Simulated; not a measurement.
A plane-wave DFT run (scalar-relativistic PAW potentials unless the input names others): input and command.

```yaml
crystal:
  lattice:
    - [3.1494702786, 5.4550425393, -6.6451646516]
    - [3.1494702785, -5.4550425393, -6.6451646516]
    - [-6.298940557, 1.0e-10, -6.6451646516]
  atoms:
    - { symbol: Mo, position: [0.5026575242, 0.4997778537, 0.0006649899] }
    - { symbol: Mo, position: [0.166888813, 0.1640091424, 0.6660016768] }
    - { symbol: Mo, position: [0.3333333333, 0.8385680284, 0.8280986383] }
    - { symbol: Mo, position: [0.3333333333, 0.3333333333, 0.3333333333] }
    - { symbol: Mo, position: [0.8280986383, 0.3333333333, 0.8385680284] }
    - { symbol: Mo, position: [0.4997778537, 1.0006649899, 0.5026575242] }
    - { symbol: Mo, position: [0.1640091424, 0.6660016768, 0.166888813] }
    - { symbol: Mo, position: [-0.0065056215, 0.9934943785, -0.0065056215] }
    - { symbol: Mo, position: [0.6731722882, 0.6731722882, 0.6731722882] }
    - { symbol: Mo, position: [0.0006649899, 0.5026575242, 0.4997778537] }
    - { symbol: Mo, position: [0.6660016768, 0.166888813, 0.1640091424] }
    - { symbol: Mo, position: [0.8385680284, 0.8280986383, 0.3333333333] }
    - { symbol: S, position: [0.4298010816, 0.5923620957, 0.7536752956] }
    - { symbol: S, position: [0.0873706927, 0.2562992877, 0.4209588698] }
    - { symbol: S, position: [0.2560526718, 0.920662161, 0.5846887637] }
    - { symbol: S, position: [0.2562992877, 0.4209588698, 0.0873706927] }
    - { symbol: S, position: [0.7536752956, 0.4298010816, 0.5923620957] }
    - { symbol: S, position: [0.4209588698, 0.0873706927, 0.2562992877] }
    - { symbol: S, position: [0.0861747972, 0.7443272244, 0.9127555141] }
    - { symbol: S, position: [0.9127555141, 0.0861747972, 0.7443272244] }
    - { symbol: S, position: [0.5923620957, 0.7536752956, 0.4298010816] }
    - { symbol: S, position: [0.920662161, 0.5846887637, 0.2560526718] }
    - { symbol: S, position: [0.5846887637, 0.2560526718, 0.920662161] }
    - { symbol: S, position: [0.7443272244, 0.9127555141, 0.0861747972] }
    - { symbol: S, position: [0.2457077969, 0.4103673789, 0.579295974] }
    - { symbol: S, position: [0.9129913711, 0.074304571, 0.2368655851] }
    - { symbol: S, position: [0.0819779029, 0.7460045057, 0.4106139948] }
    - { symbol: S, position: [0.074304571, 0.2368655851, 0.9129913711] }
    - { symbol: S, position: [0.579295974, 0.2457077969, 0.4103673789] }
    - { symbol: S, position: [0.2368655851, 0.9129913711, 0.074304571] }
    - { symbol: S, position: [0.9223394423, 0.5804918694, 0.7539111526] }
    - { symbol: S, position: [0.7539111526, 0.9223394423, 0.5804918694] }
    - { symbol: S, position: [0.4103673789, 0.579295974, 0.2457077969] }
    - { symbol: S, position: [0.7460045057, 0.4106139948, 0.0819779029] }
    - { symbol: S, position: [0.4106139948, 0.0819779029, 0.7460045057] }
    - { symbol: S, position: [0.5804918694, 0.7539111526, 0.9223394423] }
    - { symbol: Mo, position: [0.8333333333, 0.8333333333, 0.8333333333], spin: 3.0 }
  host:
    lattice:
      - [3.1494702785, 0.0, 0.0]
      - [-1.5747351392, 2.7275212697, 0.0]
      - [0.0, 0.0, 6.6451646516]
    atoms:
      - { symbol: Mo, position: [0.0, 0.0, 0.0] }
      - { symbol: S, position: [0.3333333333, 0.6666666667, 0.2357795151] }
      - { symbol: S, position: [0.3333333333, 0.6666666667, 0.7642204849] }
total_charge: 1
basis:
  ecutwfc: 420
  xc_grid: 2
kpoints:
  mp_grid: { grid: [2, 2, 2], shift: [0.5, 0.5, 0.5] }
hamiltonian:
  xc: pbe
  dispersion: d3bj
scf:
  occupations: { method: gaussian, width: 0.01 }
  max_iter: 2
output:
  forces: true
  eigenvalues: true
magnetization:
  spin_polarized: true
```

```bash
dft run input.yaml --threads 4 --pin off --max-ram 10240MiB --backend cpu --events-out ev --progress --plain --runs-dir out
```

Abridged log:
```
Pseudopotentials: kind: paw
Pseudopotential: Mo, paw, valence charge 14, recommended cutoff 420 eV (normal)
Pseudopotential: S, paw, valence charge 6, recommended cutoff 420 eV (normal)
Functional definition: PBE
Crystal: 37 atoms, lattice volume = 685.003 Å³
Basis set: ecut = 420 eV, 13397 PW (Γ), exchange–correlation on 128×128×128 points (8 copies of the dense FFT grid, shifted against one another)
Bands: 201, of which v1, the nominal top of the filled ones, is band 163 counted from 1 (162 counted from 0)
Symmetry: 6 space group operations
Space group: R32 (ITA 155), of the structure as read, at distance tolerance 8.8e-5 Å
Magnetic group: BNS 155.45 (UNI 1275), of the structure as read, at distance tolerance 8.8e-5 Å
k-points: 2 of 8
Initial density: superposition of atomic densities (chi_scale 0.1, normalization cell)
Starting moments: Σ|m| = 3 μB on 1 of 37 sites
Initial wavefunctions: pseudopotential atomic-orbital guess
Functional: x = pbe(κ = 0.804, μ = 0.21951497), c = pbe(β = 0.06672455)
SCF iter   1: F=—  HF=-86146.750280 eV  |F-HF|=—  |Δ(HF+E_count)|=         —  Δρ=4.21e-2 (↑4.21e-2 ↓3.90e-2) dr2=6.00e1  dr2_m=6.53e-1  M=1.001 μB ∫|m|=1.718 μB  β_m=0.30  ethr=3.10e-3  ⟨swp⟩=8.8  Hψ=8454  notcnv=0
Mixer restart at iter 1: flushing history
spin=Collinear: Resta preconditioning applied to the charge; magnetization (m = ρ↑ − ρ↓) channel mixes plain (no charge-response kernel on spin).
SCF iter   2: F=—  HF=-86135.785274 eV  |F-HF|=—  |Δ(HF+E_count)|=    1.10e1  Δρ=2.24e-2 (↑2.24e-2 ↓1.97e-2) dr2=1.24e1  dr2_m=3.83e-1  M=1.000 μB ∫|m|=1.609 μB  β_m=0.40  ethr=3.10e-3  ⟨swp⟩=9.8  Hψ=6443  notcnv=0
```

Task: What is wrong with this input?

Result: The fault is too few SCF iterations (scf.max_iter: not typed → 2, the first being the value of the sound run). Setting it back cures it. The log, from which this was withheld above, says: «Error: did not converge after 2 iterations: dr2 = 1.24e1 (threshold 1.00e-7), under the density mixer `msr1`, which `scf.mixing.algorithm: auto` chose by the deck's other keys (type `scf.mixing.algorithm: msr1` to keep it); raise `scf.max_iter`, which need not help a stalled SCF, or adjust the mixing (`scf.mixing`) or, under a smearing, its width (`scf.occupations.width` …» The run stopped without converging. A reference run on usual settings, whose relaxation ended at this geometry, converged, and the end of its own relaxation has largest force 0.009 eV/Å, gap on the mesh 0.14 eV.

It took 13 s on 4 threads of Intel(R) Xeon(R) Platinum 8488C (Sapphire Rapids), with other jobs on the host, peak memory 2.6 GiB.